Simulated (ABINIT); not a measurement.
# SnAs (Fm-3m) in ABINIT: settings compared, part 2 of 2

ABINIT 10.8.3 (patched build). The steps go on from the part before.

## 4. Phonons, PBEsol (cell relaxed at zero pressure by an earlier run)

The input, run.abi:

```
# Datasets
ndtset 2

# Pseudopotentials
pp_dirpath "./"
pseudos "Sn.upf, As.upf"

# Structure
acell 3*1.0 Angstrom
rprim
     0.0000000000     2.8558340900     2.8558340900
     2.8558340900     0.0000000000     2.8558340900
     2.8558340900     2.8558340900     0.0000000000
ntypat 2
znucl 50 33
natom 2
typat 1 2
chkprim 0
chksymtnons 0
tolsym 1.0e-6
xred
            0.0            0.0            0.0
            1/2            1/2            1/2

# Plane-wave basis
ecut 1142.878222 eV
ecutsm 0.5

# k points
ngkpt 4 4 4
nshiftk 4
shiftk
     0.5000000000     0.5000000000     0.5000000000
     0.5000000000     0.0000000000     0.0000000000
     0.0000000000     0.5000000000     0.0000000000
     0.0000000000     0.0000000000     0.5000000000

# Exchange and correlation
ixc -116133

# Bands and occupations
nband 23
occopt 3
tsmear 0.05 eV

# SCF cycle
nstep 80

# Output
prteig 0
prtebands 0
prtwf 0
prtden 0
prtpot 0

# Dataset 1: ground state
kptopt1 1
tolvrs1 1.0e-15
prtwf1 1
tolwfr1 1.0e-14
nbdbuf1 4
nline1 6

# Dataset 2: response at q = 0 to atomic displacements
rfphon2 1
rfatpol2 1 2
rfdir2 1 1 1
getwfk2 1
kptopt2 2
nqpt2 1
qpt2 0.0 0.0 0.0
tolvrs2 1.0e-8
```

The input, mrgddb.in:

```
merged_DDB
SnAs
2
runo_DS1_DDB
runo_DS2_DDB
```

The input, anaddb.abi:

```
ddb_filepath "merged_DDB"
output_file "anaddb.abo"
outdata_prefix "ana"
asr 1
chneut 0
dipdip 0
dieflag 0
enunit 0
eivec 1
nph1l 1
qph1l 0.0 0.0 0.0 1.0
```

Potentials or basis: PseudoDojo NC SR PBEsol v0.4.1 standard.

On the command line:

```
$ mpirun --bind-to none -np 4 abinit run.abi > log 2>&1
$ mrgddb < mrgddb.in > mrgddb.log 2>&1
$ anaddb anaddb.abi > anaddb.log 2>&1
```

run.abo:

```text
.Version 10.8.3 of ABINIT
 DATASET    1 : space group Fm -3 m (#225); Bravais cF (face-center cubic)
================================================================================
 Values of the parameters that define the memory need for DATASET  1.
     intxc =       0    ionmov =       0      iscf =       7    lmnmax =       6
     lnmax =       6     mgfft =      48  mpssoang =       3    mqgrid =    3001
     natom =       2  nloc_mem =       1    nspden =       1   nspinor =       1
    nsppol =       1      nsym =      48    n1xccc =    2501    ntypat =       2
    occopt =       3   xclevel =       2
       mpw =        4101          nfft =      110592          nkpt =          10
================================================================================
================================================================================

 DATASET    2 : space group Fm -3 m (#225); Bravais cF (face-center cubic)
================================================================================
 Values of the parameters that define the memory need for DATASET  2 (RF).
     intxc =       0      iscf =       7    lmnmax =       6     lnmax =       6
     mgfft =      48  mpssoang =       3    mqgrid =    3001     natom =       2
  nloc_mem =       1    nspden =       1   nspinor =       1    nsppol =       1
      nsym =      48    n1xccc =    2501    ntypat =       2    occopt =       3
   xclevel =       2
      nfft =      110592          nkpt =         128
================================================================================
================================================================================

--------------------------------------------------------------------------------
------------- Echo of variables that govern the present computation ------------
--------------------------------------------------------------------------------
 -outvars: echo values of preprocessed input variables --------
            acell      1.8897261259E+00  1.8897261259E+00  1.8897261259E+00 Bohr
              amu      1.18710000E+02  7.49215900E+01
          chkprim           0
      chksymtnons           0
             ecut      4.20000000E+01 Hartree
           ecutsm      5.00000000E-01 Hartree
           getwfk1          0
           getwfk2          1
              ixc     -116133
           jdtset        1    2
                       outvar_i_n : Printing only first  50 k-points.
           kptopt1          1
           kptopt2          2
         kptrlatt        4   -4    4     -4    4    4     -4   -4    4
          kptrlen      4.31739543E+01
            natom           2
            nband1         23
            nband2         23
           nbdbuf1          4
           nbdbuf2          2
           ndtset           2
            ngfft          48      48      48
             nkpt1         10
             nkpt2        128
            nline1          6
            nline2          4
             nqpt1          0
             nqpt2          1
            nstep          80
             nsym          48
           ntypat           2
                       prtocc : prtvol=0, do not print more k-points.
           occopt           3
        optdriver1          0
        optdriver2          1
           prtden           0
        prtebands           0
           prteig           0
            prtwf1          1
            prtwf2          0
           rfphon1          0
           rfphon2          1
[... 260 lines left out ...]
tolerances: {tolvrs: 1.00E-08, }
...

     iter   2DEtotal(Ha)        deltaE(Ha) residm    vres2
-ETOT  1   4.7149480347156     -1.934E+04 2.362E+01 2.174E+02
 ETOT  2  0.75554567985216     -3.959E+00 9.636E-02 2.669E+02
 ETOT  3  0.69851357116693     -5.703E-02 1.687E-03 2.199E+01
 ETOT  4  0.69588676982073     -2.627E-03 1.787E-04 2.512E+00
 ETOT  5  0.69531815810603     -5.686E-04 1.128E-05 1.555E-03
 ETOT  6  0.69531764352121     -5.146E-07 1.442E-06 3.976E-04
 ETOT  7  0.69531754149773     -1.020E-07 7.341E-08 6.409E-06
 ETOT  8  0.69531753999161     -1.510E-09 1.091E-08 3.476E-08
 ETOT  9  0.69531753998433     -3.638E-12 5.543E-10 1.063E-09

 At SCF step    9       vres2   =  1.06E-09 < tolvrs=  1.00E-08 =>converged.
================================================================================

 ----iterations are completed or convergence reached----

 Mean square residual over all n,k,spin=   15.947E-13; max=  55.430E-11

 2DEtotal=    0.6953175400E+00 Ha. Also 2DEtotal=    0.189205541441E+02 eV
    (2DErelax=   -1.9343212000E+04 Ha. 2DEnonrelax=    1.9343907318E+04 Ha)
    (  non-var. 2DEtotal :    6.9529690808E-01 Ha)

--------------------------------------------------------------------------------
 Perturbation wavevector (in red.coord.)   0.000000  0.000000  0.000000
 Perturbation : displacement of atom   2   along direction   1
 Found     4 symmetries that leave the perturbation invariant.
 symkpt : the number of k-points, thanks to the symmetries,
 is reduced to    40 .

--------------------------------------------------------------------------------

--------------------------------------------------------------------------------

 dfpt_looppert : total number of electrons, from k and k+q
  fully or partially occupied states are    2.900000E+01 and    2.900000E+01.
 Initialisation of the first-order wave-functions :
  ireadwf=   0

--- !BeginCycle
iteration_state: {dtset: 2, }
solver: {iscf: 7, nstep: 80, nline: 4, wfoptalg: 0, }
tolerances: {tolvrs: 1.00E-08, }
...

     iter   2DEtotal(Ha)        deltaE(Ha) residm    vres2
-ETOT  1   10.902458766007     -5.698E+04 4.292E+01 4.367E+02
 ETOT  2  0.70899209443201     -1.019E+01 2.074E-01 5.967E+01
 ETOT  3  0.69585098638095     -1.314E-02 2.512E-03 1.809E+00
 ETOT  4  0.69560300049966     -2.480E-04 9.861E-05 4.536E-01
 ETOT  5  0.69548912882351     -1.139E-04 4.257E-06 8.742E-03
 ETOT  6  0.69548798534129     -1.143E-06 2.787E-07 6.194E-05
 ETOT  7  0.69548797397624     -1.137E-08 2.395E-08 9.813E-06
 ETOT  8  0.69548797060020     -3.376E-09 1.705E-09 1.568E-07
 ETOT  9  0.69548797070934      1.091E-10 1.355E-10 8.031E-09

 At SCF step    9       vres2   =  8.03E-09 < tolvrs=  1.00E-08 =>converged.
================================================================================

 ----iterations are completed or convergence reached----

 Mean square residual over all n,k,spin=   41.984E-14; max=  13.547E-11

 2DEtotal=    0.6954879707E+00 Ha. Also 2DEtotal=    0.189251918004E+02 eV
    (2DErelax=   -5.6992299241E+04 Ha. 2DEnonrelax=    5.6992994729E+04 Ha)
    (  non-var. 2DEtotal :    6.9540951922E-01 Ha)

================================================================================

 ---- first-order wavefunction calculations are completed ----

 ==> Compute Derivative Database <==

  Dynamical matrix, in cartesian coordinates,
   if specified in the inputs, asr has been imposed
     j1       j2             matrix element
  dir pert dir pert     real part    imaginary part

   1    1   1    1         0.0119359436         0.0000000000
   1    1   1    2        -0.0119359436         0.0000000000

   2    1   2    1         0.0119359436         0.0000000000
   2    1   2    2        -0.0119359436         0.0000000000
[... 10 lines left out ...]
   3    2   3    1        -0.0119359294         0.0000000000
   3    2   3    2         0.0119359294         0.0000000000

  Phonon wavevector (reduced coordinates) :  0.00000  0.00000  0.00000
 Phonon energies in Hartree :
   0.000000E+00  0.000000E+00  0.000000E+00  3.775627E-04  3.775627E-04
   3.775627E-04
 Phonon frequencies in cm-1    :
   0.000000E+00  0.000000E+00  0.000000E+00  8.286544E+01  8.286544E+01
   8.286544E+01

== END DATASET(S) ==============================================================
================================================================================

 -outvars: echo values of variables after computation  --------
            acell      1.8897261259E+00  1.8897261259E+00  1.8897261259E+00 Bohr
           etotal1    -1.8456732456E+02
           etotal2     6.9548797071E-01
            fcart1    -0.0000000000E+00 -0.0000000000E+00 -0.0000000000E+00
                      -0.0000000000E+00 -0.0000000000E+00 -0.0000000000E+00
            fcart2     0.0000000000E+00  0.0000000000E+00  0.0000000000E+00
                       0.0000000000E+00  0.0000000000E+00  0.0000000000E+00
            rprim      0.0000000000E+00  2.8558340900E+00  2.8558340900E+00
                       2.8558340900E+00  0.0000000000E+00  2.8558340900E+00
                       2.8558340900E+00  2.8558340900E+00  0.0000000000E+00
           strten1    -1.8604103696E-05 -1.8604103696E-05 -1.8604103696E-05
                       0.0000000000E+00  0.0000000000E+00  0.0000000000E+00
           strten2     0.0000000000E+00  0.0000000000E+00  0.0000000000E+00
                       0.0000000000E+00  0.0000000000E+00  0.0000000000E+00
           xangst      0.0000000000E+00  0.0000000000E+00  0.0000000000E+00
                       2.8558340900E+00  2.8558340900E+00  2.8558340900E+00
             xred      0.0000000000E+00  0.0000000000E+00  0.0000000000E+00
                       5.0000000000E-01  5.0000000000E-01  5.0000000000E-01
 Calculation completed.
```

Hardware: 4 MPI ranks of Arm Neoverse V2, shared host.

What came out:

```
Free energy                                             : -5022.3328 eV
Pressure                                                : 0.5 GPa
Highest phonon frequency at Γ, LO-TO splitting left out : 83 cm⁻¹
```

Phonon frequencies in cm⁻¹ (negative: imaginary):
```csv
q point,frequencies
"(0.000, 0.000, 0.000)",0 0 0 83 83 83
```

Caveat: the mesh is coarse for a metal's response.
